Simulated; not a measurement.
A plane-wave DFT run (scalar-relativistic PAW potentials unless the input names others): input and command.

```yaml
crystal:
  lattice:
    - [4.44087905, 0.0, 0.01775896]
    - [0.0, 5.19855136, 0.0]
    - [-1.40392825, 0.0, 4.10526563]
  atoms:
    - { symbol: Hf, position: [0.5, 0.3366955729, 0.25] }
    - { symbol: Hf, position: [0.5, 0.6633044271, 0.75] }
    - { symbol: Cl, position: [0.2728577397, 0.6078852786, 0.0040477862] }
    - { symbol: Cl, position: [0.7271422603, 0.6078852786, 0.4959522138] }
    - { symbol: Cl, position: [0.7271422603, 0.3921147214, 0.9959522138] }
    - { symbol: Cl, position: [0.2728577397, 0.3921147214, 0.5040477862] }
    - { symbol: Cl, position: [0.2455687186, 0.1374376025, 0.0199235206] }
    - { symbol: Cl, position: [0.7544312814, 0.1374376025, 0.4800764794] }
    - { symbol: Cl, position: [0.7544312814, 0.8625623975, 0.9800764794] }
    - { symbol: Cl, position: [0.2455687186, 0.8625623975, 0.5199235206] }
basis:
  ecutwfc: 420
kpoints:
  mp_grid: { grid: [4, 4, 4] }
hamiltonian:
  xc: pbesol
scf:
  occupations: { method: gaussian, width: 0.02 }
  max_iter: 60
output:
  forces: true
  eigenvalues: true
  stress: true
```

```bash
dft run input.yaml --threads 2 --pin off --max-ram 5120MiB --backend cpu --events-out ev --progress --plain --runs-dir out
```

Abridged log:
```
Basis set: ecut = 420 eV, 1859 PW (Γ), exchange–correlation on 60×72×60 points (8 copies of the dense FFT grid, shifted against one another)
Bands: 65, of which v1, the nominal top of the filled ones, is band 54 counted from 1 (53 counted from 0)
Symmetry: 4 space group operations
k-points: 30 of 64
SCF iter   1: F=—  HF=-39586.333566 eV  |F-HF|=—  |Δ(HF+E_count)|=         —  Δρ=5.93e-2  dr2=3.86e0  ethr=1.77e-3  ⟨swp⟩=7.7  Hψ=9327  notcnv=0  defer=15
SCF iter   2: F=—  HF=-39585.171284 eV  |F-HF|=—  |Δ(HF+E_count)|=    1.16e0  Δρ=3.03e-2  dr2=8.06e-1  ethr=1.77e-3  ⟨swp⟩=3.0  Hψ=3682  notcnv=0  defer=143
SCF iter   3: F=—  HF=-39584.999658 eV  |F-HF|=—  |Δ(HF+E_count)|=   1.72e-1  Δρ=1.13e-2  dr2=1.30e-1  ethr=7.46e-4  ⟨swp⟩=2.6  Hψ=3589  notcnv=0  defer=143
SCF iter   4: F=—  HF=-39584.885991 eV  |F-HF|=—  |Δ(HF+E_count)|=   1.14e-1  Δρ=5.79e-3  dr2=1.98e-2  ethr=1.20e-4  ⟨swp⟩=3.0  Hψ=4520  notcnv=0  defer=143
SCF iter   5: F=—  HF=-39584.884842 eV  |F-HF|=—  |Δ(HF+E_count)|=   1.15e-3  Δρ=1.36e-3  dr2=1.10e-3  ethr=1.83e-5  ⟨swp⟩=2.0  Hψ=3653  notcnv=0  defer=83
automatic band count: iteration 5 solves 63 bands in place of 65: the levels show a gap, and the empty bands left out lie too high to hold charge; the band table lists the bands solved (type scf.n_extra_bands for more)
SCF iter   6: F=—  HF=-39584.884953 eV  |F-HF|=—  |Δ(HF+E_count)|=   1.11e-4  Δρ=2.62e-4  dr2=7.24e-5  ethr=1.02e-6  ⟨swp⟩=2.2  Hψ=3235  notcnv=0  defer=83
SCF iter   7: F=—  HF=-39584.884899 eV  |F-HF|=—  |Δ(HF+E_count)|=   5.37e-5  Δρ=8.67e-5  dr2=4.79e-6  ethr=6.70e-8  ⟨swp⟩=2.2  Hψ=3261  notcnv=0  defer=83
SCF iter   8: F=—  HF=-39584.884926 eV  |F-HF|=—  |Δ(HF+E_count)|=   2.62e-5  Δρ=2.41e-5  dr2=3.34e-7  ethr=4.44e-9  ⟨swp⟩=2.8  Hψ=3530  notcnv=0  defer=83
SCF iter   9: F=-39584.884926 eV  HF=-39584.884926 eV  |F-HF|=8.56e-9  |Δ(HF+E_count)|=   1.21e-8  Δρ=6.23e-6  dr2=3.09e-8  ethr=9.26e-11  ⟨swp⟩=12.0  Hψ=8925  notcnv=0
SCF 1 converged in 9 iterations: F = -39584.884926 eV  dr2 = 3.09e-8
SCF converged after 9 iterations
Free energy (F): -39584.884926 eV
Harris-Foulkes:  -39584.884926 eV  (|F-HF|=8.56e-9)
Internal energy: -39584.884473 eV  (E = F + TS)
E sigma→0 (E₀):  -39584.884699 eV
Entropy (-TS):   -0.000452 eV (-0.045 meV/atom)
Fermi energy:    24.540624 eV
--- Forces (eV/Å), atoms counted from 1 ---
  atom   1  Hf     0.00000000    14.26338376     0.00000000
  atom   2  Hf     0.00000000   -14.26338376     0.00000000
  atom   3  Cl   -32.76505527    12.42573172     6.32558929
  atom   4  Cl    32.76505527    12.42573172    -6.32558929
  atom   5  Cl    32.76505527   -12.42573172    -6.32558929
  atom   6  Cl   -32.76505527   -12.42573172     6.32558929
  atom   7  Cl   -23.19050103   -30.02927456   -27.94991485
  atom   8  Cl    23.19050103   -30.02927456    27.94991485
  atom   9  Cl    23.19050103    30.02927456    27.94991485
  atom  10  Cl   -23.19050103    30.02927456   -27.94991485
--- Stress (GPa, compression-positive) ---
      473.556817       0.000000      28.986044
        0.000000     466.695744       0.000000
       28.986042       0.000000     496.915649
  P = ⅓ Tr σ = 479.0561 GPa (4790.561 kbar)
```

The run was meant for a cell not far from equilibrium. What should be changed?

The fault is a lattice far too small (lattice vectors times 0.700). Setting it back cures it. The run converged all the same, with an energy at zero smearing 11.6 eV/atom above the reference's, pressure 479.06 GPa, largest force 47.125 eV/Å, no gap on the mesh, so convergence alone doesn't show that an input is right. A reference run of the cell with lattice vectors 6.3441 0.0000 0.0254; 0.0000 7.4265 0.0000; -2.0056 0.0000 5.8647 Å and the atoms in their places converged with pressure -0.87 GPa, largest force 0.276 eV/Å, gap on the mesh 3.89 eV.

Time: 6.3 s on 2 threads of Arm Neoverse V2 (shared host), peak memory 0.46 GiB.